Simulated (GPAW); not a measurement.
The system is NbCo3.

```
Nb Co
1.0
     3.61448    0.00000    0.00000
     0.00000    3.61448    0.00000
     0.00000    0.00000    3.61448
Nb Co
1 3
Direct
  0.00000 0.00000 0.00000
  0.00000 0.50000 0.50000
  0.50000 0.00000 0.50000
  0.50000 0.50000 0.00000
```

The cell comes from a database or a generator and needn't be the stable form of this composition.

Base run:

* Program: GPAW 26.7.0
* Functional: PBEsol
* Potentials or basis: PAW data sets generated in the run's folder for this functional
* Cutoff: 600 eV
* Basis: pw
* k mesh: 7 × 7 × 7
* Occupations: fermi-dirac, width 0.05 eV
* Spin: collinear spin, ferromagnetic start
* Starting moments: [0.0, 2.0, 2.0, 2.0] μB
* Hubbard terms: Co d U = 6 eV

Its results: pressure 38.5 GPa; net moment 6.13 μB per cell; site moments Nb +0.17; Co +1.96 μB.

Q: The run is repeated on the same cell with these changes: hubbard terms from Co d U = 6 eV to Co d U = 2 eV. What comes out?

A: Pressure -3.2 GPa; net moment 1.80 μB per cell; site moments Nb -0.39; Co +0.84 μB.

Caveats: the U is typed as a test and isn't derived for this compound; the pressure on the cell as given is tens of GPa (some runs).

Not every run made on this cell is shown here.

Of two timed runs behind this (PBEsol+U band structure; inputs of 4 atoms), the shorter took 4.9 min of wall time and the longer 8.7 min, on one thread of Arm Neoverse V1. The hosts were shared with other jobs, which can slow a run.
